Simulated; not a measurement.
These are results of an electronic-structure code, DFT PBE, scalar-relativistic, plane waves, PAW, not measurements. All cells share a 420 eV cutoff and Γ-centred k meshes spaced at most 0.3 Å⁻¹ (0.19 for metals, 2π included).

All energies are static (0 K, no zero-point motion). Larger cells and other orderings weren't all tried, so the list isn't exhaustive. Weakly bound directions are ill-defined at this level, which has no dispersion term (BiSI P4/nmm). Spin–orbit coupling is left out. No run is spin-polarised.

(1) Which of these relaxed structures of BiSI is the lowest in energy?
A.

```
Bi S I
1.0
     5.16575    0.00000    0.00000
     0.00000    5.16575    0.00000
     0.00000    0.00000    8.24486
Bi S I
2 2 2
Direct
  0.00000 0.00000 0.00000
  0.50000 0.50000 0.00000
  0.50000 0.00000 0.85083
  0.00000 0.50000 0.14917
  0.50000 0.00000 0.28984
  0.00000 0.50000 0.71016
```

B.

```
Bi S I
1.0
     4.64194    0.00000    0.00000
     0.00000    4.64194    0.00000
     0.00000    0.00000    8.70665
Bi S I
2 2 2
Direct
  0.50000 0.00000 0.82616
  0.00000 0.50000 0.17384
  0.00000 0.00000 0.00000
  0.50000 0.50000 0.00000
  0.50000 0.00000 0.34606
  0.00000 0.50000 0.65394
```

C.

```
Bi S I
1.0
     8.85001    0.00000    0.00000
     0.00000    4.19746    0.00000
     0.00000    0.00000   11.34954
Bi S I
4 4 4
Direct
  0.10622 0.25000 0.87686
  0.89378 0.75000 0.12314
  0.60622 0.25000 0.62314
  0.39378 0.75000 0.37686
  0.83636 0.25000 0.96907
  0.16364 0.75000 0.03093
  0.33636 0.25000 0.53093
  0.66364 0.75000 0.46907
  0.53346 0.25000 0.19052
  0.46654 0.75000 0.80948
  0.03346 0.25000 0.30948
  0.96654 0.75000 0.69052
```

## Answers

(1) C. The Pnma (No. 62) one; the nearest of the others lies 71 meV/atom higher.

Run times: 6 of the runs behind this (PBE cell relaxation; inputs of 2 to 32 atoms) took 92 s to 7.4 min of wall time each (median 2.3 min), on 1 to 4 threads of various Intel Xeon processors (where recorded). Launch command of the longest: `dft run input.yaml --threads 1 --pin off --max-ram 2560MiB --backend cpu --events-out ev --progress --plain --runs-dir out`. Some hosts were shared with other jobs. The program was a development build.
